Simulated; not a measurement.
Theory: DFT r2SCAN, scalar-relativistic, plane waves, PAW. All cells share a 500 eV cutoff and Γ-centred k meshes spaced at most 0.3 Å⁻¹ (0.19 for metals, 2π included).

These are static lattice energies at zero pressure. The comparison covers the computed candidates alone. The k mesh leaves about 4 meV/atom of noise in metals. Spin–orbit coupling is left out. No run is spin-polarised.

5 distinct structures were compared, and only named types are asked about.

(1) Which is lower for HgTe, the zinc blende or the cinnabar (Hg on Hg sites) structure, and by how much?

(2) Which is lower for HgTe, the CuAu (L1_0) or the zinc blende structure, and by how much?

(3) Which is lower for HgTe, the rock salt or the zinc blende structure, and by how much?

Answers

(1) The zinc blende structure, by 34 meV/atom. It takes 35.5 Å³/atom against 32.8.

(2) The zinc blende structure, by 474 meV/atom. It takes 35.5 Å³/atom against 27.4.

(3) The zinc blende structure, by 150 meV/atom. It takes 35.5 Å³/atom against 28.3.

Run times: 13 of the runs behind this (r2SCAN cell relaxation; inputs of 2 to 6 atoms) took 28 s to 5.2 min of wall time each (median 2.3 min), on 1 to 4 threads of various AMD EPYC, Arm Neoverse and Intel Xeon processors (where recorded). Some hosts were shared, so the times are rough. The program was a development build.
